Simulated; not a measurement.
## Run record: Ti3O

System: Ti3O, an experimental structure (space group P-31c); the cell holds 16 atoms. Source: COD entry 1529954, which need not be the ambient phase.

Computed with a development build ahead of 0.2.0, DFT, PBE, PAW, plane waves, scalar-relativistic.

The input:

```yaml
crystal:
  lattice:
    - [5.14999964, 0.0, 0.0]
    - [-2.57499982, 4.46003052, 0.0]
    - [0.0, 0.0, 9.56]
  atoms:
    - { symbol: O, position: [0.66666667, 0.33333333, 0.25] }
    - { symbol: O, position: [0.33333333, 0.66666667, 0.75] }
    - { symbol: O, position: [0.0, 0.0, 0.25] }
    - { symbol: O, position: [0.0, 0.0, 0.75] }
    - { symbol: Ti, position: [0.3333, 0.0001, 0.118], spin: 1.0 }
    - { symbol: Ti, position: [0.9999, 0.3332, 0.118], spin: 1.0 }
    - { symbol: Ti, position: [0.6668, 0.6667, 0.118], spin: -1.0 }
    - { symbol: Ti, position: [0.9999, 0.6667, 0.382], spin: -1.0 }
    - { symbol: Ti, position: [0.6668, 0.0001, 0.382], spin: -1.0 }
    - { symbol: Ti, position: [0.3333, 0.3332, 0.382], spin: 1.0 }
    - { symbol: Ti, position: [0.6667, 0.9999, 0.882], spin: 1.0 }
    - { symbol: Ti, position: [0.0001, 0.6668, 0.882], spin: 1.0 }
    - { symbol: Ti, position: [0.3332, 0.3333, 0.882], spin: -1.0 }
    - { symbol: Ti, position: [0.0001, 0.3333, 0.618], spin: -1.0 }
    - { symbol: Ti, position: [0.3332, 0.9999, 0.618], spin: -1.0 }
    - { symbol: Ti, position: [0.6667, 0.6668, 0.618], spin: 1.0 }
magnetization:
  spin_polarized: true
hamiltonian:
  xc: pbe
  pseudopotentials: { kind: paw }
basis:
  ecutwfc: 420
kpoints:
  mp_grid: { grid: [4, 4, 2] }
scf:
  occupations: { method: cold, width: 0.03 }
  lower_state_search: "off"
  algorithm: direct_min
output:
  forces: true
  stress: true
```

Launched as:
```sh
dft run input.yaml --threads 2 --pin off --max-ram 5120MiB --backend cpu --events-out ev --progress --plain --runs-dir out
```

What the program printed (shortened):

```
Pseudopotentials: kind: paw
Pseudopotential: O, paw, valence charge 6, recommended cutoff 420 eV (normal), O.paw
Pseudopotential: Ti, paw, valence charge 12, recommended cutoff 420 eV (normal), Ti.paw
Functional definition: PBE
Crystal: 16 atoms, lattice volume = 219.585 Å³
Basis set: ecut = 420 eV, 4273 PW (Γ), exchange–correlation on 72×72×128 points (8 copies of the dense FFT grid, shifted against one another)
Bands: 108, of which v1, the nominal top of the filled ones, is band 84 counted from 1 (83 counted from 0)
Symmetry: 2 space group operations
Space group: P-1 (ITA 2), of the structure as read, at distance tolerance 6.0e-5 Å
Magnetic group: BNS 15.89 (UNI 96), of the structure as read, at distance tolerance 6.0e-5 Å
k-points: 20 of 32
Non-local potential: O, projectors of the file, l = 0: 2, l = 1: 2, l = 2: 1
Non-local potential: Ti, projectors of the file, l = 0: 3, l = 1: 2, l = 2: 3, l = 3: 1
Initial density: superposition of atomic densities (chi_scale 0.1, normalization cell, long waves kept (reshape's long-wave potential 0.10 eV rms))
Starting moments: Σ|m| = 12 μB on 12 of 16 sites
Starting magnetic order: altermagnet, d-wave, bulk spin-momentum locking; spin-degenerate plane through Γ normal to [1 -1 0] of the run's lattice
Initial wavefunctions: pseudopotential atomic-orbital guess
Functional: x = pbe(κ = 0.804, μ = 0.2195149727645171), c = pbe(β = 0.06672455060314922)
iter 1 solved again at ethr=6.11e-2 eV; its pass at ethr=1.00e-1 eV (dr2=1.03e2 eV) is discarded
SCF iter   1: F=—  HF=-32295.427032 eV  |F-HF|=—  |Δ(HF+E_count)|=         —  Δρ=9.21e-2 (↑9.21e-2 ↓9.21e-2)  dr2=1.03e2  dr2_m=4.00e0  M=-0.000 μB ∫|m|=4.536 μB  β_m=0.30  ethr=6.11e-2  ⟨swp⟩=2.0  Hψ=20787  notcnv=0
preconditioner: auto → Resta (q_TF=auto, 2.609 Å⁻¹)  ε∞=15.7  [insulator: Δε(μ)=0.038 eV  Ē_g=5.540 eV  σ=0.030 eV  W_gap=0.63  n_scr=66 (ndim 8)  ℏωp=21.3 eV  f_vac=0.000  D(μ)=7.70/eV (n_scr^D=54)  ε∞_Penn≈15.7]
spin=Collinear: Resta preconditioning applied to the charge; magnetization (m = ρ↑ − ρ↓) channel mixes plain (no charge-response kernel on spin).
SCF iter   2: F=—  HF=-32282.270439 eV  |F-HF|=—  |Δ(HF+E_count)|=    1.32e1  Δρ=4.40e-2 (↑4.40e-2 ↓4.40e-2)  dr2=2.29e1  dr2_m=2.48e0  M=0.000 μB ∫|m|=3.770 μB  β_m=0.30  ethr=6.11e-2  ⟨swp⟩=3.5  Hψ=9148  notcnv=0
SCF iter   3: F=—  HF=-32279.471648 eV  |F-HF|=—  |Δ(HF+E_count)|=    2.80e0  Δρ=3.12e-2 (↑3.12e-2 ↓3.12e-2)  dr2=8.31e0  dr2_m=1.40e0  M=0.000 μB ∫|m|=3.420 μB  β_m=0.30  ethr=1.36e-2  ⟨swp⟩=3.9  Hψ=8995  notcnv=0
SCF iter   4: F=—  HF=-32277.981320 eV  |F-HF|=—  |Δ(HF+E_count)|=    1.49e0  Δρ=2.34e-2 (↑2.34e-2 ↓2.34e-2)  dr2=9.00e-1  dr2_m=7.91e-1  M=-0.000 μB ∫|m|=3.091 μB  β_m=0.30  ethr=4.94e-3  ⟨swp⟩=6.6  Hψ=12690  notcnv=0  defer=9
SCF iter   5: F=—  HF=-32277.932195 eV  |F-HF|=—  |Δ(HF+E_count)|=   4.91e-2  Δρ=1.64e-2 (↑1.64e-2 ↓1.64e-2)  dr2=2.04e-1  dr2_m=5.09e-1  M=-0.000 μB ∫|m|=2.689 μB  β_m=0.30  ethr=5.36e-4  ⟨swp⟩=6.0  Hψ=11751  notcnv=0  defer=10
SCF iter   6: F=—  HF=-32277.981756 eV  |F-HF|=—  |Δ(HF+E_count)|=   4.96e-2  Δρ=1.32e-2 (↑1.32e-2 ↓1.32e-2)  dr2=3.58e-2  dr2_m=3.40e-1  M=-0.000 μB ∫|m|=2.290 μB  β_m=0.30  ethr=1.22e-4  ⟨swp⟩=7.5  Hψ=12422  notcnv=0  defer=18
SCF iter   7: F=—  HF=-32278.032651 eV  |F-HF|=—  |Δ(HF+E_count)|=   5.09e-2  Δρ=1.06e-2 (↑1.06e-2 ↓1.06e-2)  dr2=9.32e-3  dr2_m=2.24e-1  M=-0.000 μB ∫|m|=1.978 μB  β_m=0.30  ethr=2.13e-5  ⟨swp⟩=6.3  Hψ=13094  notcnv=0  defer=11
SCF iter   8: F=—  HF=-32278.068913 eV  |F-HF|=—  |Δ(HF+E_count)|=   3.63e-2  Δρ=8.60e-3 (↑8.59e-3 ↓8.60e-3)  dr2=6.89e-3  dr2_m=1.47e-1  M=-0.000 μB ∫|m|=1.721 μB  β_m=0.30  ethr=5.55e-6  ⟨swp⟩=6.0  Hψ=13186  notcnv=0  defer=10
Mixer restart at iter 8: flushing history
spin-set hold released at iteration 8 (site moments contracting): the magnetisation degrees of freedom join the quasi-Newton model from the next iteration; the mixer history was flushed
SCF iter   9: F=—  HF=-32278.092379 eV  |F-HF|=—  |Δ(HF+E_count)|=   2.35e-2  Δρ=7.00e-3 (↑7.00e-3 ↓7.00e-3)  dr2=1.52e-3  dr2_m=9.84e-2  M=-0.000 μB ∫|m|=1.498 μB  ethr=4.10e-6  ⟨swp⟩=6.2  Hψ=11720  notcnv=0  defer=6
Mixer restart at iter 9: flushing history
SCF iter  10: F=—  HF=-32278.150025 eV  |F-HF|=—  |Δ(HF+E_count)|=   5.76e-2  Δρ=1.98e-3 (↑1.84e-3 ↓1.98e-3)  dr2=1.03e-2  dr2_m=6.32e-3  M=0.000 μB ∫|m|=0.513 μB  ethr=9.07e-7  ⟨swp⟩=6.1  Hψ=16635  notcnv=0
SCF iter  11: F=—  HF=-32278.156219 eV  |F-HF|=—  |Δ(HF+E_count)|=   6.19e-3  Δρ=4.79e-4 (↑4.61e-4 ↓4.79e-4)  dr2=3.47e-3  dr2_m=2.14e-5  M=0.000 μB ∫|m|=0.048 μB  ethr=9.07e-7  ⟨swp⟩=6.3  Hψ=14702  notcnv=0  defer=13
SCF iter  12: F=—  HF=-32278.155978 eV  |F-HF|=—  |Δ(HF+E_count)|=   2.41e-4  Δρ=1.50e-4 (↑1.30e-4 ↓1.50e-4)  dr2=4.27e-4  dr2_m=4.21e-6  M=-0.000 μB ∫|m|=0.029 μB  ethr=9.07e-7  ⟨swp⟩=2.1  Hψ=7735  notcnv=0
iter 13 solved again at ethr=1.27e-8 eV; its pass at ethr=2.54e-7 eV (dr2=2.14e-5 eV) is discarded
SCF iter  13: F=—  HF=-32278.155954 eV  |F-HF|=—  |Δ(HF+E_count)|=   2.36e-5  Δρ=6.53e-5 (↑5.11e-5 ↓6.53e-5)  dr2=3.69e-5  dr2_m=2.73e-6  M=-0.000 μB ∫|m|=0.016 μB  ethr=1.27e-8  ⟨swp⟩=5.0  Hψ=17275  notcnv=0
eigensolver tolerance schedule calibrated: the retry pair's looser diagonalisation under-reported the residual by θ = 0.42 (0.32/decade); ethr = c·dr2/N_el runs at the constant in force after the calibration composes with the one it found (an armed cap, an earlier calibration), c = 9.6e-3
SCF iter  14: F=—  HF=-32278.155956 eV  |F-HF|=—  |Δ(HF+E_count)|=   1.46e-6  Δρ=1.70e-5 (↑1.53e-5 ↓1.70e-5)  dr2=2.34e-6  dr2_m=1.89e-7  M=-0.000 μB ∫|m|=0.004 μB  ethr=2.10e-9  ⟨swp⟩=6.0  Hψ=10739  notcnv=0
SCF iter  15: F=—  HF=-32278.155956 eV  |F-HF|=—  |Δ(HF+E_count)|=   3.08e-8  Δρ=5.79e-6 (↑5.79e-6 ↓5.33e-6)  dr2=3.34e-7  dr2_m=4.07e-8  M=-0.000 μB ∫|m|=0.002 μB  ethr=1.33e-10  ⟨swp⟩=5.1  Hψ=11763  notcnv=0
SCF iter  16: F=—  HF=-32278.155956 eV  |F-HF|=—  |Δ(HF+E_count)|=   4.15e-8  Δρ=1.94e-6 (↑1.56e-6 ↓1.94e-6)  dr2=2.83e-8  dr2_m=2.34e-9  M=-0.000 μB ∫|m|=0.001 μB  ethr=1.90e-11  ⟨swp⟩=5.9  Hψ=11895  notcnv=0
Mixer restart at iter 16: flushing history
iteration 17: the input's own smearing fills from here on; a Gaussian of 0.03 eV has filled iterations ahead of it
SCF iter  17: F=—  HF=-32278.151854 eV  |F-HF|=—  |Δ(HF+E_count)|=         —  Δρ=6.68e-5 (↑6.68e-5 ↓6.68e-5)  dr2=1.77e-5  dr2_m=7.59e-10  M=-0.000 μB ∫|m|=0.000 μB  β_m=0.30  ethr=2.68e-12 (applied; sched 1.61e-12)  ⟨swp⟩=5.5  Hψ=10909  notcnv=0
SCF iter  18: F=—  HF=-32278.151852 eV  |F-HF|=—  |Δ(HF+E_count)|=   1.87e-6  S|Δr|=    0.00e0  Δρ=4.70e-5 (↑4.70e-5 ↓4.70e-5)  dr2=8.58e-6  dr2_m=6.41e-10  M=-0.000 μB ∫|m|=0.000 μB  β_m=0.61  ethr=4.10e-12 (applied; sched 1.61e-12)  ⟨swp⟩=6.3  Hψ=17282  notcnv=0
SCF iter  19: F=—  HF=-32278.151851 eV  |F-HF|=—  |Δ(HF+E_count)|=   7.97e-7  S|Δr|=    0.00e0  Δρ=1.23e-5 (↑1.23e-5 ↓1.22e-5)  dr2=1.46e-6  dr2_m=2.59e-10  M=-0.000 μB ∫|m|=0.000 μB  β_m=0.59  ethr=2.38e-12 (applied; sched 1.61e-12)  ⟨swp⟩=8.2  Hψ=19039  notcnv=0
SCF iter  20: F=—  HF=-32278.151851 eV  |F-HF|=—  |Δ(HF+E_count)|=   2.14e-8  S|Δr|=    0.00e0  Δρ=8.73e-6 (↑8.56e-6 ↓8.73e-6)  dr2=1.14e-6  dr2_m=1.62e-10  M=-0.000 μB ∫|m|=0.000 μB  β_m=0.53  ethr=3.86e-12 (applied; sched 1.61e-12)  ⟨swp⟩=6.3  Hψ=15950  notcnv=0
SCF iter  21: F=-32278.151851 eV  HF=-32278.151851 eV  |F-HF|=3.99e-8  |Δ(HF+E_count)|=   6.76e-8  S|Δr|=    0.00e0  Δρ=3.16e-6 (↑3.16e-6 ↓3.07e-6)  dr2=8.68e-8  dr2_m=1.20e-10  M=-0.000 μB ∫|m|=0.000 μB  ethr=3.48e-12 (applied; sched 1.61e-12)  ⟨swp⟩=6.0  Hψ=14304  notcnv=0
WARN: the starting moments were not kept: the SCF closed with an absolute magnetisation of 1.3e-4 μB, where they sum to 12 μB in size (12 sites). That is at most 0.1 of that sum. Measured as dr2_m measures the in/out step, that magnetisation stands 6.8e-10 eV from none, at or under the dr2_threshold of 1.0e-7 eV: it is no larger than a step whose dr2_m would equal this threshold. The system may hold no moment; this SCF shows only that its start led to no more than that. [...]
SCF 1 converged in 21 iterations: F = -32278.151851 eV  dr2 = 8.68e-8
  greatest PAW one-centre occupation: 0.999 electrons in one spin orbital (limit 2), on the Ti atom at site 12 (counted from 0), in its partial waves of l = 0
this state was not tested for a lower state beside it, because cold or Methfessel-Paxton smearing, or corrected tetrahedra, fill the levels in a way that the test cannot read (fill_not_monotonic; see scf.lower_state_search)
SCF converged after 21 iterations
Magnetization: -0.0001 μB (84.0000 up, 84.0000 down)
Absolute magnetization: 0.0001 μB (∫|ρ↑−ρ↓|, with the PAW one-centre terms)
Spin contamination: 0.0000 ħ² per cell (⟨S²⟩ above its minimum at these occupations)
Per-site moments (μB) at R_I (Å): [(8.7243e-10, 0.8788), (8.7243e-10, 0.8788), (-6.4658e-8, 0.8787), (-6.4658e-8, 0.8787), (-7.2325e-6, 0.8787), (6.0699e-6, 0.8787), (-8.0998e-6, 0.8787), (2.4898e-6, 0.8787), (-1.1621e-5, 0.8787), (-8.3935e-8, 0.8787), (-7.2325e-6, 0.8787), (6.0699e-6, 0.8787), (-8.0998e-6, 0.8787), (2.4898e-6, 0.8787), (-1.1621e-5, 0.8787), (-8.3935e-8, 0.8787)]
Free energy (F): -32278.151851 eV
Harris-Foulkes:  -32278.151851 eV  (|F-HF|=3.99e-8)
Internal energy: -32278.148417 eV  (E = F + TS)
E sigma→0 (E₀):  -32278.150706 eV
Entropy (-TS):   -0.003434 eV (-0.215 meV/atom)
Fermi energy:    14.216477 eV
Step filling:    the computed levels leave a gap of 0.0000 eV = 0.0 smearing widths at the electron count; against every level under it full and every level over it empty, smearing changes F+E_penalty+E_count by -0.819 meV and its σ→0 estimate by +0.325 meV
--- Per-component energies (eV) ---
  E_band       = -1751.953282
  E_kinetic    = 3976.099685
  E_local      = -10643.964115  (includes V_loc(G=0)·N_el)
  E_nonlocal   = 282.570028
  E_hartree    = 4334.887877
  E_xc         = -1470.380458
  E_vxc        = -1848.052961  (∫ρ·V_xc dr)
  E_paw        = -13200.787174  (= ΣΔE_a)
  E_vpaw       = -2188.394241  (= ΣTr[D̂ρ^β])
  E_aug_tail   = 0.010968  (compensation charges beyond the density's cutoff)
  E_ewald      = -15556.585230
  E_smearing   = -0.003434  (= −TS)
  E_closure    = -0.000000  (closes the sum)
  Σ components = -32278.151851   (vs F -32278.151851, Δ=0.00e0)
--- Forces (eV/Å), atoms counted from 1 ---
  atom   1  O      0.00004796    -0.00000796     0.00000738
  atom   2  O     -0.00004796     0.00000796    -0.00000738
  atom   3  O      0.00001856    -0.00000544     0.00000736
  atom   4  O     -0.00001856     0.00000544    -0.00000736
  atom   5  Ti    -0.14857493     0.30950050    -0.03760547
  atom   6  Ti    -0.19366784    -0.28340164    -0.03760445
  atom   7  Ti     0.34225717    -0.02610515    -0.03760738
  atom   8  Ti    -0.34231827    -0.02604793     0.03759679
  atom   9  Ti     0.14857196     0.30941282     0.03759930
  atom  10  Ti     0.19376153    -0.28336484     0.03760047
  atom  11  Ti     0.14857493    -0.30950050     0.03760547
  atom  12  Ti     0.19366784     0.28340164     0.03760445
  atom  13  Ti    -0.34225717     0.02610515     0.03760738
  atom  14  Ti     0.34231827     0.02604793    -0.03759679
  atom  15  Ti    -0.14857196    -0.30941282    -0.03759930
  atom  16  Ti    -0.19376153     0.28336484    -0.03760047
  max |Σ_I F_I| component: 2.78e-17 eV/Å
--- Stress (GPa, compression-positive) ---
       -0.596755       0.000002      -0.000001
        0.000002      -0.596757       0.000000
       -0.000001       0.000000      -2.436773
  P = ⅓ Tr σ = -1.2101 GPa (-12.101 kbar)
--- Band table (eV; the first three rows and the last of 40) ---
k-point 0 ↑: bands = ["-42.7939", "-42.7543", "-42.7148", "-42.6747", "-42.6618", "-42.6618", "-42.6618", "-42.6618", "-42.6605", "-42.6605", "-42.6605", "-42.6605", "-19.4560", "-19.2461", "-19.2461", "-19.2444", "-19.2313", "-19.1893", "-19.1893", "-19.1651", "-19.1502", "-19.1027", "-19.1027", "-19.0957", "-19.0828", "-19.0605", "-19.0605", "-18.9975", "-18.9833", "-18.9805", "-18.9805", "-18.9492", "-18.9354", "-18.9354", "-18.9110", "-18.8514", "-18.8513", "-18.8303", "-18.8303", "-18.7560", "-18.7559", "-18.7470", "-18.7470", "-18.7208", "-18.7165", "-18.7165", [...]
k-point 1 ↑: bands = ["-42.7788", "-42.7788", "-42.6901", "-42.6901", "-42.6618", "-42.6618", "-42.6618", "-42.6618", "-42.6605", "-42.6605", "-42.6605", "-42.6605", "-19.3698", "-19.3698", "-19.2199", "-19.2199", "-19.2009", "-19.2009", "-19.2009", "-19.2009", "-19.1277", "-19.1277", "-19.1277", "-19.1277", "-19.1150", "-19.1150", "-19.0272", "-19.0272", "-18.9525", "-18.9525", "-18.9049", "-18.9049", "-18.9049", "-18.9049", "-18.8598", "-18.8598", "-18.8598", "-18.8598", "-18.8093", "-18.8093", "-18.7572", "-18.7572", "-18.7572", "-18.7572", "-18.7060", "-18.7060", [...]
k-point 2 ↑: bands = ["-42.7761", "-42.7402", "-42.7041", "-42.6890", "-42.6797", "-42.6760", "-42.6704", "-42.6677", "-42.6627", "-42.6606", "-42.6514", "-42.6497", "-19.4137", "-19.3237", "-19.2924", "-19.2786", "-19.2355", "-19.2319", "-19.1765", "-19.1548", "-19.1421", "-19.1361", "-19.0982", "-19.0492", "-19.0468", "-19.0194", "-19.0037", "-18.9922", "-18.9862", "-18.9381", "-18.9135", "-18.9048", "-18.9023", "-18.8874", "-18.8787", "-18.8681", "-18.8580", "-18.8486", "-18.8259", "-18.7887", "-18.7841", "-18.7792", "-18.7733", "-18.7635", "-18.7520", "-18.7347", [...]
k-point 19 ↓: bands = ["-42.7243", "-42.7243", "-42.7225", "-42.7225", "-42.6837", "-42.6837", "-42.6649", "-42.6649", "-42.6639", "-42.6638", "-42.6549", "-42.6549", "-19.3641", "-19.3641", "-19.2864", "-19.2864", "-19.2408", "-19.2408", "-19.2018", "-19.2018", "-19.1054", "-19.1054", "-19.0547", "-19.0547", "-19.0269", "-19.0269", "-18.9726", "-18.9726", "-18.9422", "-18.9422", "-18.9274", "-18.9274", "-18.9125", "-18.9125", "-18.8648", "-18.8647", "-18.8437", "-18.8437", "-18.8075", "-18.8075", "-18.7892", "-18.7892", "-18.7783", "-18.7783", "-18.7538", "-18.7538", [...]
```

The log names the space group P-1, not the crystal's P-31c, as the starting moments make like atoms unequal.

A semilocal functional without U tends to delocalise d and f electrons, and can give a metal where the real compound is an insulator. Only one magnetic start was run, with no search, so the state need not be the lowest. The program warns that the starting moments weren't kept.

One setting is poor on purpose (direct minimisation with cold smearing), so the numbers aren't properties of the material.

The run took 5.7 min on 2 threads of Arm Neoverse V1, with other jobs on the host, peak memory 2.6 GiB.
